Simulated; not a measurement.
Cell and atoms are relaxed with the symmetry kept. Start:

```cif
data_structure
_symmetry_space_group_name_H-M 'Fm-3m'
_symmetry_Int_Tables_number 225
_cell_length_a 7.9900
_cell_length_b 7.9900
_cell_length_c 7.9900
_cell_angle_alpha 90.000
_cell_angle_beta 90.000
_cell_angle_gamma 90.000
_cell_volume 510.08
loop_
_atom_site_label
_atom_site_type_symbol
_atom_site_symmetry_multiplicity
_atom_site_Wyckoff_symbol
_atom_site_fract_x
_atom_site_fract_y
_atom_site_fract_z
_atom_site_occupancy
Sb1 Sb 4 a 0.00000 0.00000 0.00000 1
Pt1 Pt 4 b 0.50000 0.00000 0.00000 1
Pt2 Pt 24 d 0.75000 0.00000 0.75000 1
```

Theory: DFT PBE, scalar-relativistic, plane waves, PAW.

Plane waves to 420 eV, a k mesh through Γ of 8×8×8 on the computed 8-atom cell and Gaussian smearing (0.10 eV); no spin polarisation.

What does it relax to?

The volume goes up by 0.36 Å³/atom to 16.30 Å³/atom, and the energy falls by 5.7 meV/atom. Final structure:
```xyz
8
Lattice="0.0000 4.0252 4.0252 4.0252 0.0000 4.0252 4.0252 4.0252 0.0000" Properties=species:S:1:pos:R:3 pbc="T T T"
Sb    0.0000    0.0000    0.0000
Pt    4.0252    4.0252    4.0252
Pt    2.0126    0.0000    2.0126
Pt    0.0000    2.0126    2.0126
Pt    4.0252    2.0126    2.0126
Pt    2.0126    4.0252    2.0126
Pt    2.0126    2.0126    0.0000
Pt    2.0126    2.0126    4.0252
```

Spin–orbit coupling is left out, which can shift energies with elements as heavy as these.

Cost: a run of the PBE cell relaxation behind this (8 atoms in its input) needed 62 s on 2 threads of Intel Xeon Platinum 8259CL (Skylake/Cascade Lake). Launch command: `dft run input.yaml --threads 2 --pin off --max-ram 5120MiB --backend cpu --events-out ev --progress --plain --runs-dir out`. The host was shared with other jobs. The program was a development build.
